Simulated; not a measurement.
## CsI at 6 GPa: from Born charge to LO–TO splitting and polaron coupling

Level of theory: DFT PBEsol, scalar-relativistic, plane waves, PAW. Cutoff 420 eV, 6×6×6 k-points (Γ-centred), fixed occupations. No spin polarisation. Phonons by linear response, acoustic sum rule imposed.

The cell, relaxed at 6 GPa:
```
Cs I
1.0
     0.00000    3.47766    3.47766
     3.47766    0.00000    3.47766
     3.47766    3.47766    0.00000
Cs I
1 1
Cartesian
  0.0000 0.0000 0.0000
  3.4777 3.4777 3.4777
```

Spin–orbit coupling is left out, which matters for heavy elements. Other phases may be more stable at this pressure.

Linear response gives ν_TO = 110.3 cm⁻¹, Born charges ±1.196 e (positive on Cs) and ε∞ = 3.522. The primitive cell holds 84.118 Å³, and the masses are 132.905 and 126.904 amu.

Question: Find ν_LO and the static dielectric constant.

Answer: The long-wave field adds a restoring force: ω_LO² − ω_TO² = Z*²e²/(ε_vac ε∞ μV). In these units ν_LO² − ν_TO² = 4.92064×10⁷ Z*²/(μ V ε∞) cm⁻², with μ = m₁m₂/(m₁ + m₂) = 64.918 amu: 3660 cm⁻². So ν_LO = √(110.3² + 3660) = 125.8 cm⁻¹, and the run gives 125.8. Lyddane–Sachs–Teller then gives ε0 = ε∞ (ν_LO/ν_TO)² = 4.58, against 4.58 in the run (it forms both from the same three quantities, so the match checks the arithmetic only). Between ν_TO and ν_LO the dielectric function is negative and an undamped crystal reflects fully: a reststrahlen band from 79.5 to 90.7 μm.

Question: What do the Clausius–Mossotti polarisability and the Szigeti charge come to?

Answer: With the Lorentz local field, α = (3V/4π)(ε∞ − 1)/(ε∞ + 2) = 9.17 Å³ for the pair, and e_S = 3Z*/(ε∞ + 2) = 0.65 e. The Born charge includes the electrons' response to the dipole's own local field, and e_S takes that enhancement out. The Lorentz field assumes point-like polarisable ions, a fair picture at this small ε∞.

Question: How strongly does a slow electron couple to the LO mode?

Answer: For one isotropic parabolic band, Fröhlich's constant is α_F = (1/ε∞ − 1/ε0) √(m* Ry/ħω_LO), with Ry = 13.606 eV, ħω_LO = 15.6 meV and m* in free-electron masses: α_F = 0.0657 × 29.54 × √m* = 1.94 √m*. The band mass isn't part of this run; for m* = 0.1, 0.3 and 1 it gives 0.61, 1.06, 1.94. In weak coupling the polaron lies α_F ħω_LO below the band edge (17 meV at m* = 0.3) with a mass m*(1 + α_F/6); past α_F of about 5 or 6 that expansion fails. A semilocal functional's ε∞ tends to be too large, which taken alone lowers α_F.

This rock-salt form isn't the usual stable structure of the compound at low pressure.

The PBEsol phonon run behind this needed 53 s of wall time on one thread (processor not recorded). The program was a development build.
